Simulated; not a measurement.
## Charge transition levels of the N interstitial in InP, term by term

Theory: DFT PBE, scalar-relativistic, plane waves, PAW. (420 eV cutoff, 4×4×4 k-mesh, Gaussian smearing of 0.01 eV, collinear spin in charge 0, -2 alone)

Host crystal, relaxed:

```cif
data_structure
_symmetry_space_group_name_H-M 'P 1'
_symmetry_Int_Tables_number 1
_cell_length_a 4.2063
_cell_length_b 4.2063
_cell_length_c 6.9051
_cell_angle_alpha 90.000
_cell_angle_beta 90.000
_cell_angle_gamma 120.000
_cell_volume 105.80
loop_
_atom_site_label
_atom_site_type_symbol
_atom_site_fract_x
_atom_site_fract_y
_atom_site_fract_z
_atom_site_occupancy
In1 In 0.66667 0.33333 0.50017 1
In2 In 0.33333 0.66667 0.00017 1
P1 P 0.66667 0.33333 0.87483 1
P2 P 0.33333 0.66667 0.37483 1
```

The N interstitial was set at (0.000, 0.000, 0.179) of the host cell, in a supercell of 16 sites (423 Å³), relaxed at fixed cell in each charge q. In charges -2, -1 some atom moved by up to 0.5 Å, so the relaxed defect can differ in kind from the start: near the site, 3 In at 2.72 Å, 3 P at 2.78 Å, 3 P at 3.21 Å became 3 In at 2.28 Å (charge -2); 3 In at 2.27 Å (charge -1). The host's Kohn–Sham gap is 0.50 eV and its static dielectric constant 14.2 (mean). For each charge: the supercell's free energy over the neutral one with q electrons exchanged at the valence band top, F(q) − F(0) + qE_v; the image-charge term; and the term that aligns the potential far from the defect with the host's.

```json
{"q": "0", "F(q) − F(0) + qE_v (eV)": "0.000", "image charge (eV)": "0.000", "alignment (eV)": "0.000"}
{"q": "-1", "F(q) − F(0) + qE_v (eV)": "0.683", "image charge (eV)": "0.191", "alignment (eV)": "-0.146"}
{"q": "-2", "F(q) − F(0) + qE_v (eV)": "1.025", "image charge (eV)": "0.765", "alignment (eV)": "-0.398"}
```

Q: Add the terms and find the levels between neighbouring charges, ε(q/q′) = [A(q′) − A(q)]/(q − q′), with and without the two corrections.

A: A(q): 0.000 eV for 0, 0.728 eV for -1, 1.392 eV for -2.
```json
{"level": "(0/-1)", "corrected (eV over E_v)": "0.73", "uncorrected (eV)": "0.68"}
{"level": "(-1/-2)", "corrected (eV over E_v)": "0.66", "uncorrected (eV)": "0.34"}
```

As a check, a point charge in a simple cubic cell of this volume has q²αe²/(2εL) = 0.191 q² eV (e² = 14.40 eV Å, α = 2.837, L = 7.51 Å); the shape of the real cell and the anisotropy of ε can change it somewhat. The term grows as q², so it pushes donor levels down and acceptor levels up. The program doubts the alignment for q = -1, -2, so levels beside it are uncertain by about that term.

Q: Which of these charges is lowest with the Fermi level at the valence band top, at mid-gap and at the conduction band bottom?

A: The line A(q) + qE_F that lies lowest gives the charge: 0 at E_F = 0.00 eV, 0 at E_F = 0.25 eV, 0 at E_F = 0.50 eV. The level (0/-1) lies above (-1/-2), so charge -1 is never the lowest: a negative-U pattern, with a direct (0/-2) level at 0.70 eV, outside this gap. (0/-1) and (-1/-2) fall outside this Kohn–Sham gap, so the change of charge isn't reached within it; the real gap is usually wider and may hold a localised level, while a level that comes from a carrier in the host's bands only marks the band edge and moves with it. In charge -1, -2 the cell has partly filled levels, from a carrier spread over the host's bands, a defect level that the small cell broadens into a band, or a degenerate defect level that the symmetric start can't split, so the levels beside it are doubtful. Charges beyond those computed could lie lower near the band edges.

Q: The neutral defect forms at 4.99 eV with atoms taken from and returned to the elements. What are the formation energies at those three Fermi levels, and what share of sites would hold the defect at 1200 K with E_F at mid-gap, if the host still stood at that temperature?

A: E_f = E_f(0) + A(q) + qE_F = 4.99, 4.99, 4.99 eV. In the dilute limit the share is exp(−E_f/k_BT) = exp(−4.991/0.1034) = 1.1×10⁻²¹, leaving out degeneracy and vibrational entropy. This is the N-rich limit; a poorer supply of N, or a competing compound of it, raises E_f. The small cell and the narrow Kohn–Sham gap leave errors of tenths of an eV or more, which change the share by orders of magnitude.

This wurtzite form isn't the usual stable structure of the compound.

Cost: 7 of the runs behind this needed 4 s to 2.6 min of wall time each (median 31 s), on 1 to 4 threads of Arm Neoverse V1 or virtual AMD Turin (Zen 5), where recorded. For example: PBE single point (16 atoms), 17 s on 4 threads; PBE relaxation (3 runs, 17 atoms), 83 s to 2.6 min each on 4 threads. Launch command of the longest: `dft run input.yaml --threads 4 --pin off --max-ram 10240MiB --backend cpu --events-out ev --progress --plain --runs-dir out`. This isn't a like-for-like benchmark. Some machines were shared, so the times are rough. The program was a development build.
